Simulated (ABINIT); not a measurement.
Here is an ABINIT 10.8.3 (patched build) calculation.

The input run.abi:

```
pp_dirpath "./"
pseudos "In.GGA_PBE-JTH_sp.xml, As.GGA_PBE-JTH_sp.xml"

acell 3*1.0 Angstrom
rprim
     4.3113997005     0.0000000000     0.0000000000
    -2.1556998503     3.7337816665     0.0000000000
     0.0000000000     0.0000000000     7.0887855800
ntypat 2
znucl 49 33
natom 4
typat 1 1 2 2
chkprim 0
chksymtnons 0
tolsym 1.0e-6
xred
            1/3            2/3   0.0005881400
            2/3            1/3   0.5005881400
            1/3            2/3   0.3749118600
            2/3            1/3   0.8749118600

ecut 272.113862 eV
pawecutdg 20.0
pawovlp 30
ecutsm 0.5

kptopt 1
ngkpt 5 5 3
nshiftk 1
shiftk 0.0 0.0 0.0

ixc -116133

nband 12
occopt 3
tsmear 0.05 eV

nstep 80
tolvrs 1.0e-12

iomode 3
prteig 0
prtebands 0
prtwf 0
prtden 0

ionmov 22
optcell 2
ntime 50
tolmxf 2.0e-5
dilatmx 1.08
```

Potentials or basis: JTH PAW PBE v2.0 sp.

Run with:

```sh
$ abinit run.abi > log 2>&1
```

Task: Predict the band gap on the k mesh.

Result: None (metal or under the smearing width).

Caveat: this set keeps more shells in the core, which shifts pressures and gaps; this crystal is a semiconductor, whose small gap the functional closes, so the metal is an error of the method; the atomic spheres overlap.

Cost: the PBEsol cell relaxation behind this (4 atoms in its input) took 2.1 min of wall time on one thread of Arm Neoverse V2. The host was shared with other jobs.
